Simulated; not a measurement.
**Ra**

```
Ra
1.0
    -2.57400    2.57400    2.57400
     2.57400   -2.57400    2.57400
     2.57400    2.57400   -2.57400
Ra
1
Direct
  0.00000 0.00000 0.00000
```

The cell is COD entry 1509139, as deposited and not checked against the literature; nothing was relaxed.

Spin–orbit coupling is left out, though it moves levels of the heavy atoms by tenths of an eV or more.

The calculation used an electronic-structure code, DFT, PBE, all-electron LAPW, scalar-relativistic.

Settings: a Γ-centred 11×11×11 k mesh, Fermi–Dirac smearing of 0.03 eV, basis error target 0.25 meV/atom, no spin polarisation.

- Density of states at the Fermi level (0.2 eV bin): 0.91 states/eV per cell
- Volume per atom: 68.22 Å³

Task: Give the computed value. Band gap.

Result: none: bands cross the Fermi level, a metal.

Task: Predict this quantity. Pressure at this cell.

Result: 0.27 GPa.

The run behind this took 14 s on one thread (processor not recorded). The program was a development build.
